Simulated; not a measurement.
A run of the program:

The input input.yaml:

```yaml
crystal:
  lattice:
    - [-2.254859, 2.254859, 6.859903]
    - [2.254859, -2.254859, 6.859903]
    - [2.254859, 2.254859, -6.859903]
  atoms:
    - { symbol: Cu, position: [0.0, 0.0, 0.0] }
    - { symbol: Cl, position: [0.0, 0.5, 0.5] }
    - { symbol: Cl, position: [0.5, 0.0, 0.5] }
hamiltonian:
  xc: revpbe
  pseudopotentials: { kind: paw }
kpoints:
  mp_grid: { grid: [8, 8, 8] }
  band_path:
    path:
      - [[0.0, 0.0, 0.0], [-0.5, 0.5, 0.0], [-0.5, 0.5, -0.0540222707], [-0.2770111353, 0.2770111353, -0.2770111353], [0.0, 0.0, 0.0], [0.5, 0.5, -0.5], [0.2770111353, 0.7229888647, -0.7229888647], [0.0, 0.5, -0.5], [-0.25, 0.75, -0.25], [0.0540222707, 0.9459777293, -0.5], [0.5, 0.5, -0.5]]
      - [[-0.5, 0.5, 0.0], [-0.25, 0.75, -0.25]]
    npoints: 14
scf:
  occupations: { method: fermi_dirac, width: 0.05 }
  n_extra_bands: 7
output:
  forces: true
  stress: true
  eigenvalues: true
  fatbands: false
  write_density: true
  write_potential: true
  elf: true
  volumetric_format: npy
```

Potentials or basis: built-in PAW.

Run with:

```console
$ dft run input.yaml --threads 2 --pin off --max-ram 5632MiB --backend cpu --events-out ev --progress --plain --runs-dir out
```

Hardware: 2 threads of Arm Neoverse V2 (shared host).

**Question.** Estimate the wall time of this run.

**Answer.** Wall time 9.8 s on 2 threads of Arm Neoverse V2, with other jobs on the host, peak memory 0.64 GiB. Counts: scf iterations 7, plane waves 2759, k points 59, bands 24.
